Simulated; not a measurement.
# Two states of MoCl3

```
Mo Cl
1.0
     3.00865    4.81276    0.00000
     3.00865   -4.81276    0.00000
     4.08041    0.00000   -5.91490
Mo Cl
2 6
Direct
  0.14170 0.85830 0.00000
  0.85830 0.14170 0.00000
  0.67200 0.33200 0.77700
  0.66800 0.32800 0.22300
  0.32800 0.66800 0.22300
  0.33200 0.67200 0.77700
  0.00800 0.00800 0.72600
  0.99200 0.99200 0.27400
```

Method: PBE; PAW, plane waves to 420 eV, 4×4×3 Γ-centred mesh, fermi-dirac occupations (width 0.1 eV), atoms fixed.

State A: no moments (no spin polarisation). State B: Mo1 up, Mo2 down (collinear spin).

Which state is lower, and how do they differ?

State B is lower by 53.6 meV an atom at zero smearing; in free energy at this smearing B lies -45.3 meV an atom from A.

| state | free energy (meV/atom) | largest moment in a small sphere (μB) | net moment (μB/cell) | gap on mesh (eV) | pressure (GPa) | largest force (eV/Å) |
| --- | --- | --- | --- | --- | --- | --- |
| A | 45.3 | 0.00 | 0.00 | 0.04 (under the smearing) | 1.7 | 1.62 |
| B | 0.0 | 1.17 | 0.00 | 1.22 | 3.5 | 0.87 |

Origin: a database entry at a rescaled volume. Caveats: correlation that this level lacks may open a gap in such a compound; the k mesh is coarse if the cell is a metal; atoms or cell far from equilibrium.

Timing: of two timed runs behind this (inputs of 8 atoms), the shorter took 49 s of wall time and the longer 88 s, on one thread (processor not recorded). The program was a development build.
